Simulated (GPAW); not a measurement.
Input of a GPAW 26.7.0 run:

File run.py:

```python
from ase import Atoms
from ase.dft.bandgap import bandgap
from ase.io import write
from ase.units import GPa
from gpaw import GPAW, PW, setup_paths

setup_paths.insert(0, '.')

atoms = Atoms(['Ge', 'Ge', 'Mg', 'Mg', 'Mg', 'Mg'],
              cell=[[5.69508327, 0.0, 0.0],
                    [2.847541635, 4.9320867885, 0.0],
                    [2.847541635, 1.6440289295, 4.6500160181]],
              scaled_positions=[[0.75, 0.75, 0.75],
                                [0.5, 0.5, 0.5],
                                [0.125, 0.125, 0.625],
                                [0.125, 0.625, 0.125],
                                [0.625, 0.125, 0.125],
                                [0.125, 0.125, 0.125]],
              pbc=True)

calc = GPAW(mode=PW(800),
            xc='PBEsol',
            kpts={'size': (6, 6, 6), 'gamma': True},
            occupations={'name': 'methfessel-paxton', 'order': 0, 'width': 0.1},
            nbands=40,
            convergence={'density': 1e-05, 'energy': 1e-05},
            maxiter=150,
            txt='gpaw.txt')
atoms.calc = calc
energy = atoms.get_potential_energy()
forces = atoms.get_forces()
stress = atoms.get_stress()
calc.write('gs.gpw')
write('result.traj', atoms)
print(f'Energy: {energy:.6f} eV')
print('Forces (eV/A):')
print(forces.round(4))
print('Stress (GPa):', (stress / GPa).round(3))
print('Fermi level:', round(calc.get_fermi_level(), 4), 'eV')
print(f'Gap: {bandgap(calc)[0]:.4f} eV, direct: {bandgap(calc, direct=True)[0]:.4f} eV')
```

Potentials or basis: PAW data sets generated in the run's folder for this functional, pw.

Run with:

```sh
$ gpaw-setup -f PBEsol Ge Mg
$ OMP_NUM_THREADS=1 python run.py
```

(1) Predict the band gap on the k mesh.

(2) What does it give for the pressure?

Answers

(1) none (metal or under the smearing width).

(2) -1.4 GPa.

Run time: the PBEsol single point behind this (6 atoms in its input) needed 95 s on one thread of Arm Neoverse V1. The host was shared with other jobs, which can slow a run.
